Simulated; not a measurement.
## RbCuO₂: settings compared

Run with:

```bash
dft run input.yaml --threads 1 --pin off --max-ram 2560MiB --backend cpu --events-out ev --progress --plain --runs-dir out
```

The input file (plane waves):

```yaml
crystal:
  lattice:
    - [2.37632963, 5.97562389, 0.0]
    - [2.37632963, -5.97562389, 0.0]
    - [0.0, 0.0, -5.39894139]
  atoms:
    - { symbol: Cu, position: [0.0, 0.0, 0.75] }
    - { symbol: Cu, position: [0.0, 0.0, 0.25] }
    - { symbol: O, position: [0.104, 0.896, 0.0] }
    - { symbol: O, position: [0.896, 0.104, 0.5] }
    - { symbol: O, position: [0.896, 0.104, 0.0] }
    - { symbol: O, position: [0.104, 0.896, 0.5] }
    - { symbol: Rb, position: [0.308, 0.692, 0.75] }
    - { symbol: Rb, position: [0.692, 0.308, 0.25] }
kpoints:
  mp_grid: { grid: [4, 4, 4], shift: [0, 0, 0] }
magnetization:
  spin_polarized: true
scf:
  occupations: { method: fermi_dirac }
hamiltonian:
  pseudopotentials: { kind: paw }
  xc: pbe
  hubbard:
    projectors: all-electron-ortho-atomic
    sites: [{ species: Cu, l: d, u_eff: 3.19 }]
basis:
  ecutwfc: 420
output:
  forces: true
  stress: true
  eigenvalues: true
```

Origin of the cell: a database entry, scaled a little.

The smearing width isn't typed, so it takes its default of 0.1 eV.

Output of this run (shortened):

```
SCF iter   1: F=—  HF=-22052.842721 eV  Δρ=4.33e-2  dr2=1.07e1  dr2_m=0.00e0  M=0.000 μB ∫|m|=0.000 μB  defer=3
SCF iter   2: F=—  HF=-22051.454391 eV  Δρ=2.09e-2  dr2=2.94e0  dr2_m=0.00e0  M=0.000 μB ∫|m|=0.000 μB  defer=31
SCF iter   3: F=—  HF=-22050.906124 eV  Δρ=2.08e-2  dr2=2.75e0  dr2_m=0.00e0  M=0.000 μB ∫|m|=0.000 μB  defer=31
SCF iter   4: F=—  HF=-22047.148521 eV  Δρ=6.38e-2  dr2=1.11e0  dr2_m=4.26e0  M=3.982 μB ∫|m|=3.983 μB  defer=43
SCF iter   5: F=—  HF=-22049.534733 eV  Δρ=4.12e-2  dr2=1.92e-1  dr2_m=2.18e0  M=0.668 μB ∫|m|=1.064 μB  defer=65
[… 7 lines left out …]
SCF iter  13: F=—  HF=-22051.096794 eV  Δρ=1.43e-4  dr2=1.74e-4  dr2_m=0.00e0  M=0.000 μB ∫|m|=0.000 μB  defer=29
SCF iter  14: F=—  HF=-22051.096979 eV  Δρ=2.99e-5  dr2=7.24e-6  dr2_m=0.00e0  M=0.000 μB ∫|m|=0.000 μB  defer=29
SCF iter  15: F=—  HF=-22051.096871 eV  Δρ=2.15e-5  dr2=1.79e-6  dr2_m=0.00e0  M=0.000 μB ∫|m|=0.000 μB  defer=29
SCF iter  16: F=—  HF=-22051.096872 eV  Δρ=4.08e-6  dr2=1.11e-7  dr2_m=0.00e0  M=0.000 μB ∫|m|=0.000 μB  defer=29
SCF iter  17: F=-22051.096873 eV  HF=-22051.096873 eV  Δρ=1.56e-6  dr2=1.75e-8  dr2_m=0.00e0  M=0.000 μB ∫|m|=0.000 μB
SCF 1 converged in 17 iterations: F = -22051.096873 eV  dr2 = 1.75e-8
SCF converged after 17 iterations
Magnetization: 0.0000 μB (40.0000 up, 40.0000 down)
Absolute magnetization: 0.0000 μB (∫|ρ↑−ρ↓|)
Spin contamination: 0.0000 ħ² per cell (⟨S²⟩ above its minimum at these occupations)
Per-site moments (μB) at R_I (Å): [(0.0, 0.756874), (0.0, 0.756874), (0.0, 0.756874), (0.0, 0.756874), (0.0, 0.756874), (0.0, 0.756874), (0.0, 1.149528), (0.0, 1.149528)]
Free energy (F): -22051.096873 eV
Harris-Foulkes:  -22051.096873 eV  (|F-HF|=7.63e-9)
Internal energy: -22051.094336 eV  (E = F + TS)
E sigma→0 (E₀):  -22051.095604 eV
Entropy (-TS):   -0.002537 eV (-0.317 meV/atom)
Fermi energy:    5.121216 eV
--- Per-component energies (eV) ---
  E_band       = -1387.460224
  E_kinetic    = 1677.790664
  E_local      = -17394.077032  (includes V_loc(G=0)·N_el)
  E_nonlocal   = 1299.541013
  E_hartree    = 7508.298828
  E_xc         = -736.612354
  E_vxc        = -882.893715  (∫ρ·V_xc dr)
  E_hubbard    = 1.690143  (on-site DFT+U / exact-exchange correction)
  E_vhub       = -26.059125  (the Hubbard potential's part of the band-sum identity)
  E_paw        = -9171.118627  (= ΣΔE_a)
  E_vpaw       = -1078.379793  (= ΣTr[D̂ρ^β])
  E_aug_tail   = 0.009735  (compensation charges beyond the density's cutoff)
  E_ewald      = -5236.616706
  E_smearing   = -0.002537  (= −TS)
[… 7 lines left out …]
  atom   5  O     -0.000000    -0.056200     0.113953
  atom   6  O      0.000000     0.056200     0.113953
  atom   7  Rb     0.000000     0.017870     0.000000
  atom   8  Rb     0.000000    -0.017870     0.000000
  max |Σ_I F_I| component: 1.39e-17 eV/Å
--- Stress (GPa, compression-positive) ---
        1.719078       0.000000       0.000000
        0.000000       1.994856       0.000000
        0.000000       0.000000       4.051401
  P = ⅓ Tr σ = 2.5884 GPa (25.884 kbar)
Occupation matrices written to <dir>
```

The same input was run again with these changes:

1. `scf.occupations.method` fermi_dirac → methfessel_paxton; `scf.occupations.width` default → 0.01; `scf.mixing.algorithm` default → msr1; `scf.mixing.beta` default → 0.7; `scf.mixing.ndim` default → 8
2. `accuracy` default → high; `scf.eigensolver.kind` default → davidson; `basis.precision` default → f64
3. `hamiltonian.xc` pbe → pbesol; `hamiltonian.hubbard` { projectors: all-electron-ortho-atomic, sites: [{ species: Cu, l: d, u_eff: 3.19 }] } → { sites: [{ species: Cu, l: d, u_eff: 2.0 }], double_counting: amf }

```json
{"run": "base", "end": "converged", "SCF iterations": "17", "P (GPa)": "2.59", "max force component (eV/Å)": "0.351", "moment (μB)": "0.00", "ΔE(σ→0) (meV/atom)": "0"}
{"run": "1", "end": "converged", "SCF iterations": "18", "P (GPa)": "2.58", "max force component (eV/Å)": "0.351", "moment (μB)": "0.00", "ΔE(σ→0) (meV/atom)": "-0.12"}
{"run": "2", "end": "converged", "SCF iterations": "20", "P (GPa)": "2.59", "max force component (eV/Å)": "0.351", "moment (μB)": "0.00", "ΔE(σ→0) (meV/atom)": "0.00"}
{"run": "3", "end": "converged", "SCF iterations": "17", "P (GPa)": "-1.36", "max force component (eV/Å)": "0.537", "moment (μB)": "0.00", "ΔE(σ→0) (meV/atom)": "–"}
```

Energies are compared only where functional, datasets, charge and starting cell are the same.

Caveats of the base run: spin is on but no moment was typed.

The base run ran for 21 s on 1 thread of Arm Neoverse V2, with other jobs on the host, peak memory 0.65 GiB, from the program's own first density.
